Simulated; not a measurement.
Calculated quadrupolar parameters for V2Pb3O8

The cell is a computed structure from the Materials Project (it need not be an observed phase), atoms as given.

```cif
data_V2Pb3O8
_symmetry_space_group_name_H-M 'R-3m:H'
_symmetry_Int_Tables_number 166
_cell_length_a 5.8132
_cell_length_b 5.8132
_cell_length_c 20.2759
_cell_angle_alpha 90.000
_cell_angle_beta 90.000
_cell_angle_gamma 120.000
loop_
_atom_site_label
_atom_site_type_symbol
_atom_site_symmetry_multiplicity
_atom_site_Wyckoff_symbol
_atom_site_fract_x
_atom_site_fract_y
_atom_site_fract_z
V V 6 c 0.0000 0.0000 0.5955
Pb3 Pb 6 c 0.0000 0.0000 0.7991
Pb5 Pb 3 a 0.0000 0.0000 0.0000
O6 O 6 c 0.0000 0.0000 0.6804
O8 O 18 h 0.1647 0.8353 0.5672
```

One atom of each set is listed; the run and its k-mesh use a cell of 13 atoms with edges of 7.55, 7.55, 7.55 Å.

Method: Kohn–Sham DFT, r2SCAN, plane waves and PAW, scalar-relativistic, 500 eV cutoff, Γ-centred 4×4×4 k-points, Fermi–Dirac smearing 0.02 eV.

V_zz is the principal component of the electric field gradient with the largest magnitude, η = (V_xx − V_yy)/V_zz and C_Q = eQV_zz/h.

51V: I = 7/2, Q = -52.00 mb; ¹⁷O: I = 5/2, Q = -25.58 mb. Q values from Pyykkö, Mol. Phys. 116, 1328 (2018).

Question: Which values are expected at the nuclei?

Answer: 

| site | atoms | first shell | V_zz (10²¹ V/m²) | η | C_Q (MHz) |
| --- | --- | --- | --- | --- | --- |
| V | 2 | 4 O at 1.72–1.75 Å | -0.28 | 0.00 | 0.357 |
| Pb3 | 2 | 10 O at 2.41–2.98 Å | -22.4 | 0.00 | – |
| Pb5 | 1 | 6 O at 2.64 Å | -23.8 | 0.00 | – |
| O6 | 2 | 1 V at 1.72 Å; also 1 Pb at 2.41 Å | 3.07 | 0.00 | -1.90 |
| O8 | 6 | 1 V at 1.75 Å; also 4 Pb at 2.64–2.98 Å | -1.59 | 0.84 | 0.981 |

An axis of threefold or higher order runs through V, Pb3, Pb5 and O6, so V_zz lies along it and η is zero.

Pb has no stable isotope with a ground-state quadrupole moment in the table, so no C_Q is given.

At this cell the r2SCAN pressure is -7 GPa, so with r2SCAN the cell would shrink if it were relaxed. The entry's cell may itself be off. The largest force is 1.2 eV/Å, so the atoms aren't at the calculated equilibrium and relaxing them would move these values. Spin–orbit coupling is left out, which by the program's warning shifts gradients at and beside heavy atoms such as Pb by some per cent, and by up to a factor of two.

Cost: the run behind this (13 atoms in its input) needed 37 s (wall time) on one thread of Arm Neoverse V2. Command: `dft run input.yaml --threads 1 --pin off --max-ram 2560MiB --backend cpu --events-out ev --progress --plain --runs-dir out`. The host was shared, so the time is rough. The program was a development build.
